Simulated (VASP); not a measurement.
The system is VSe2.

```
CELL_PARAMETERS angstrom
3.35500 0.00000 0.00000
-1.67750 2.90552 0.00000
0.00000 0.00000 6.13400
ATOMIC_POSITIONS crystal
V 0.00000 0.00000 0.00000
Se 0.33333 0.66667 0.25000
Se 0.66667 0.33333 0.75000
```

- Program: VASP 6.6.1
- Task: relaxation of cell and atoms
- Functional: PBEsol
- Dispersion: D3(BJ)
- Potentials or basis: VASP PAW PBE potentials, release 64 (V_sv, Se)
- Cutoff: 520 eV
- k mesh: 3 × 3 × 1
- Occupations: gaussian, width 0.02 eV
- Spin: collinear spin, ferromagnetic start
- Starting moments: [1.0, 0.0, 0.0] μB

At the start: pressure -5.5 GPa; volume 19.93 Å³/atom.

Task: How do energy, volume and symmetry change on relaxing?

Result: Over 22 steps the energy falls by 180.1 meV/atom and the volume is 16.36 Å³/atom (-17.9 %); space group P-3m1 (No. 164, to 0.05 Å); moment 0.33 μB per cell.

Step by step:
| step | energy change (eV) | largest force (eV/Å) | pressure (GPa) | volume (Å³) |
| --- | --- | --- | --- | --- |
| 1 | 0.0000 | 0.5993 | -5.52 | 59.79 |
| 2 | -0.1506 | 1.0317 | 3.15 | 54.01 |
| 3 | -0.1518 | 1.0000 | 2.39 | 54.41 |
| 4 | -0.1811 | 0.2231 | -1.57 | 54.15 |
| 5 | -0.1946 | 0.1935 | -0.28 | 54.25 |
| 6 | -0.2119 | 0.1759 | -0.65 | 54.00 |
| 7 | -0.2886 | 0.3014 | -2.60 | 53.19 |
| 8 | -0.4839 | 0.1453 | -4.36 | 51.39 |
| 9 | 0.3722 | 2.8551 | 5.55 | 46.97 |
| 10 | -0.4979 | 0.4327 | -2.36 | 51.09 |
| 11 | -0.4283 | 0.3632 | -0.61 | 49.15 |
| 12 | -0.5177 | 0.3576 | -1.99 | 50.57 |
| 13 | -0.5197 | 0.2753 | -1.90 | 50.34 |
| 14 | -0.5269 | 0.0385 | -0.82 | 49.48 |
| 15 | -0.5270 | 0.0650 | -0.93 | 49.57 |
| 16 | -0.5360 | 0.0539 | -0.42 | 49.32 |
| 17 | -0.5403 | 0.0356 | 0.33 | 48.98 |
| 18 | -0.5403 | 0.0364 | 0.30 | 48.99 |
| 19 | -0.5404 | 0.0065 | -0.07 | 49.10 |
| 20 | -0.5404 | 0.0005 | -0.01 | 49.08 |
| 21 | -0.5404 | 0.0001 | -0.01 | 49.08 |
| 22 | -0.5404 | 0.0004 | -0.01 | 49.08 |

Final structure:
```xyz
3
Lattice="3.2783 0.0000 0.0000 -1.6391 2.8391 0.0000 0.0000 0.0000 5.2734" Properties=species:S:1:pos:R:3 pbc="T T T"
V     0.0000    0.0000    0.0000
Se    0.0000    1.8927    1.5418
Se    1.6391    0.9464    3.7316
```

Caveat: the k mesh is coarse (spacing up to 1.02 Å⁻¹), so the values aren't converged; the volume moved by over 15 % at a fixed basis, so the end points are rough; the PAW data sets were made with another functional, which shifts forces and pressure a little; the volume moved by -18 % from the deposited cell, more than functionals usually miss.

Cost: the PBEsol+D3(BJ) cell relaxation behind this (3 atoms in its input) took 6.7 min (wall time) on one MPI rank of Intel Xeon Platinum 8259CL (Skylake/Cascade Lake). Launch command: `mpirun -np 1 vasp_std > vasp.out`. The host was shared with other jobs.
